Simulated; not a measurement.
K2S: band structure with PBEsol

K2S:

```
K S
1.0
     0.00000    3.70694    3.70694
     3.70694    0.00000    3.70694
     3.70694    3.70694    0.00000
K S
2 1
Direct
  0.25000 0.25000 0.25000
  0.75000 0.75000 0.75000
  0.00000 0.00000 0.00000
```

The cell is a database's computed one.

```
Program                             : unnamed code
Task                                : band structure
Functional                          : PBEsol
Potentials or basis                 : built-in PAW
Cutoff                              : 420 eV (not typed: the program's choice for these potentials)
k mesh                              : 6 × 6 × 6
Occupations                         : fermi-dirac, width 0.05 eV
Spin                                : no spin polarisation
Path                                : [["G", "X", "W", "K", "G", "L", "U", "W", "L", "K"], ["U", "X"]]
Points for each segment of the path : 14
```

- Pressure: -0.6 GPa
- Band gap on the k mesh: 2.27 eV, indirect (least direct gap 2.47 eV)
- Band gap along the path: 2.27 eV, indirect (least direct gap 2.47 eV)

Levels at the corners of the path, in eV from the valence-band top:
```csv
point,band 9,band 10,band 11,band 12,band 13,band 14,band 15,band 16
Γ,-9.59,-0.20,-0.20,-0.20,2.27,5.41,5.41,7.43
X,-9.34,-0.76,0.00,0.00,3.42,5.22,6.53,6.57
W,-9.33,-0.39,-0.39,-0.02,3.63,5.70,5.70,6.66
K,-9.34,-0.56,-0.21,-0.02,3.64,5.38,6.24,6.65
Γ,-9.59,-0.20,-0.20,-0.20,2.27,5.41,5.41,7.43
L,-9.38,-0.63,-0.07,-0.07,4.62,4.92,5.76,5.76
U,-9.34,-0.56,-0.21,-0.02,3.64,5.38,6.24,6.65
W,-9.33,-0.39,-0.39,-0.02,3.63,5.70,5.70,6.66
L,-9.38,-0.63,-0.07,-0.07,4.62,4.92,5.76,5.76
K,-9.34,-0.56,-0.21,-0.02,3.64,5.38,6.24,6.65
U,-9.34,-0.56,-0.21,-0.02,3.64,5.38,6.24,6.65
X,-9.34,-0.76,0.00,0.00,3.42,5.22,6.53,6.57
```

Wall time 2.4 s on 2 threads of Intel(R) Xeon(R) Platinum 8488C (Sapphire Rapids) (shared host), peak memory 0.46 GiB.

Caveat: the PAW data sets come from PBE, with cores solved anew for the run's functional, which leaves a small shift of forces and pressure.
